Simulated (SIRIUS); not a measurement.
The system is Li2S.

```
CELL_PARAMETERS angstrom
0.00000 2.84450 2.84450
2.84450 0.00000 2.84450
2.84450 2.84450 0.00000
ATOMIC_POSITIONS crystal
S 0.00000 0.00000 0.00000
Li 0.75000 0.75000 0.75000
Li 0.25000 0.25000 0.25000
```

```yaml
Program: SIRIUS 7.12.0
Task: single point
Functional: PBEsol
Potentials_or_basis: all-electron FP-LAPW
Cutoff: 158 eV
Basis: apw+lo standard
k_mesh: 8 × 8 × 8
Occupations: fermi-dirac, width 0.05 eV
Spin: no spin polarisation
```

On this cell: largest force zero by symmetry; band gap on the k mesh 3.22 eV, indirect (least direct gap 4.12 eV).

The same run follows on a disturbed copy (atoms moved at random):

```
S Li
1.0
     0.00000    2.84450    2.84450
     2.84450    0.00000    2.84450
     2.84450    2.84450    0.00000
S Li
1 2
Cartesian
  0.0333 0.0456 -0.0106
  4.2608 4.2286 4.2270
  1.4309 1.4031 1.4414
```

**Question.** What does the disturbed cell give?

**Answer.** The energy moves by +5.0 meV/atom; largest force 0.281 eV/Å; band gap on the k mesh 3.17 eV, indirect (least direct gap 4.07 eV).

Forces in eV/Å, atoms in the order of the input:
```
S   -0.093 -0.265  0.011
Li   0.072  0.166  0.086
Li   0.022  0.100 -0.097
```

A k mesh can miss the band edges.

Run times: of two timed runs behind this (PBEsol single point; inputs of 3 atoms), the shorter took 35 s of wall time and the longer 2.9 min, on one thread of Arm Neoverse V2. The hosts were shared with other jobs.
